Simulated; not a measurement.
# CoTe2 (Pnnm): equation of state

The task here is to estimate one member of a computed series from the others.

Computed with an electronic-structure code (DFT PBE, scalar-relativistic, plane waves, PAW, unless a step's input says otherwise).

### The starting structure

The structure is orthorhombic, space group Pnnm (No. 58). The conventional cell has a = 5.340 Å, b = 6.317 Å, c = 3.926 Å, α = 90.00°, β = 90.00°, γ = 90.00°. Co (site symmetry 2/m) has 6 Te at 2.59 to 2.60 Å as nearest neighbours. Te (site symmetry m) has 3 Co at 2.59 to 2.60 Å as nearest neighbours.

Coordinates:

```
CELL_PARAMETERS angstrom
5.34016 0.00000 0.00000
0.00000 6.31657 0.00000
0.00000 0.00000 3.92612
ATOMIC_POSITIONS crystal
Co 0.00000 0.00000 0.00000
Co 0.50000 0.50000 0.50000
Te 0.22750 0.36173 0.00000
Te 0.27250 0.86173 0.50000
Te 0.77250 0.63827 0.00000
Te 0.72750 0.13827 0.50000
```

An earlier run at PBE left this cell at 22.072 Å³/atom and 0.00 GPa (6×6×8 mesh).

Volume factors to run: 0.980, 1.020, 0.960, 1.040.

Set-up of the first run:

input.yaml

```yaml
crystal:
  lattice:
    - [5.3043212158, 0.0, 0.0]
    - [0.0, 6.2741753005, 0.0]
    - [0.0, 0.0, 3.8997681025]
  atoms:
    - { symbol: Co, position: [0.0, 0.0, 0.0], spin: 0.64 }
    - { symbol: Co, position: [0.5, 0.5, 0.5], spin: 0.64 }
    - { symbol: Te, position: [0.2274983697, 0.3617291235, 0.0] }
    - { symbol: Te, position: [0.2725016303, 0.8617291235, 0.5] }
    - { symbol: Te, position: [0.7725016303, 0.6382708765, 0.0] }
    - { symbol: Te, position: [0.7274983697, 0.1382708765, 0.5] }
basis:
  ecutwfc: 420
  ecutrho_ratio: 4
kpoints:
  mp_grid: { grid: [6, 6, 8] }
hamiltonian:
  xc: pbe
scf:
  occupations: { method: gaussian, width: 0.05 }
output:
  forces: true
  stress: true
  eigenvalues: true
  populations: true
magnetization:
  spin_polarized: true
relax:
  f_tol: 0.01
  max_steps: 40
  cell: { stress_tol: 0.1, fix: [volume] }
```

Launch:

```
dft run input.yaml --threads 4 --pin off --max-ram 10240MiB --backend cpu --events-out ev --progress --plain --runs-dir out
```

Steps of the session up to this table: Volume × 0.980; At 1.020 of the relaxed volume; At 0.960 of the relaxed volume; Scaling the volume by 1.040.

One of the session's tables, all rows but one given; the rest of the session is left out.

| volume (Å³/atom) | energy (meV/atom) | pressure (GPa) | moment of atom 1 (μB) |
| --- | --- | --- | --- |
| 21.189 | 9.77 | 3.73 | 0.39 |
| 21.631 | 2.33 | 1.73 | 0.46 |
| 22.072 | 0.00 | 0.00 | 0.58 |
| 22.514 | ? | ? | ? |
| 22.955 | 8.27 | -2.88 | 0.73 |

**Question.** Estimate the row for volume (Å³/atom) = 22.514.

Worked estimate for «energy (meV/atom)». A straight line through the neighbours (22.072, 0.00) and (22.955, 8.27) gives 0.00 + (8.27 − 0.00) × (22.514 − 22.072) / (22.955 − 22.072) = 4.14; a parabola fitted to 3 rows on both sides gives 1.98.

The run gave: energy (meV/atom): 2.15; pressure (GPa): -1.53; moment of atom 1 (μB): 0.66. In «energy (meV/atom)» the line misses by +1.99 and the parabola by -0.17.

volume (Å³/atom), energy (meV/atom) and a bar:
```
    21.19        9.8 ##############################
    21.63        2.3 #######
    22.07        0.0 
    22.51        2.1 #######
    22.96        8.3 #########################
```

Caveats from the session: Spin–orbit coupling is left out, though the cell holds Te; it can open a gap where p bands cross. Warnings in the runs' records: stability check not made.

Run times: 5 of the runs behind this (inputs of 6 atoms) took 52 to 55 s of wall time each (median 53 s), on 4 threads of Intel Xeon 6975P-C (Granite Rapids). The hosts were shared, and the program was a development build.
